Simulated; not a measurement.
## Polymorphs of KH2N

The calculation used an electronic-structure code, DFT PBE, scalar-relativistic, plane waves, PAW. All cells share a 420 eV cutoff and Γ-centred k meshes spaced at most 0.3 Å⁻¹ (0.19 for metals, 2π included).

Temperature and zero-point effects are left out. Only the structures computed here compete, so a lower one can exist. The k mesh leaves about 4 meV/atom of noise in metals. No run is spin-polarised.

```
#                              started from      space group  atoms  V (Å³/atom)  ΔE (meV/atom)  gap on mesh (eV)  rattle test
1                             database cell  P2_1/m (No. 11)      8         14.0              0              2.06      returns
2   sites of a reported CrHO2 cell, changed  Pmn2_1 (No. 31)      8         14.4             12              1.89            -
3            sites of a reported KAlO2 cell  Fd-3m (No. 227)      8          8.7            509              3.36            -
4  sites of a reported LiRhO2 cell, changed   R-3m (No. 166)      4          8.6           1270              0.00            -
```

The lowest structure: Space group P2_1/m (No. 11), monoclinic, a = 4.648 Å, b = 3.822 Å, c = 6.362 Å, β = 96.6°. Around K lie 1 N at 2.79 Å, 4 H at 2.80 Å, 4 N at 2.99–3.09 Å and 2 H at 3.07 Å; around H lie 1 N at 1.03 Å; N is coordinated by 2 H at 1.03 Å. Its energy against the elements is -0.342 eV/atom. Energies over the elements count from the lowest elemental structures computed at the same level (H₂, N₂ as molecules), with no empirical corrections.

Space group P2_1/m (No. 11). a = 4.648 Å, b = 3.822 Å, c = 6.362 Å, α = 90.00°, β = 96.57°, γ = 90.00°
```csv
atom,site,symmetry,x,y,z
K,2e,m,0.2179,0.7500,0.3130
H,4f,1,0.6898,0.4570,0.1407
N,2e,m,0.7204,0.2500,0.2449
```

The second: Space group Pmn2_1 (No. 31), orthorhombic, a = 4.510 Å, b = 3.983 Å, c = 6.435 Å. K has 9 H at 2.71–3.22 Å, 3 N at 2.78–2.88 Å and 2 N at 3.25 Å (next H at 3.60 Å); H on Wyckoff site a (2 atoms of the primitive cell) has 1 N at 1.03 Å; H on Wyckoff site a (2 atoms of the primitive cell) has 1 N at 1.03 Å; N is coordinated by 2 H at 1.03 Å.

Timing: 10 of the runs behind this took 4 s to 3.7 min of wall time each (median 17 s), on one thread of Arm Neoverse V2 or Intel Xeon at 2.7 GHz (where recorded). For example: PBE relaxation (2 runs, 2 atoms), 9.1 to 25 s each; PBE cell relaxation (5 runs, 4 to 8 atoms), 5.2 s to 3.7 min each. Launch command of the longest: `dft run input.yaml --threads 1 --pin off --max-ram 2560MiB --backend cpu --events-out ev --progress --plain --runs-dir out`. The times give a sense of scale, and aren't a controlled comparison. Some hosts were shared with other jobs. The program was a development build.
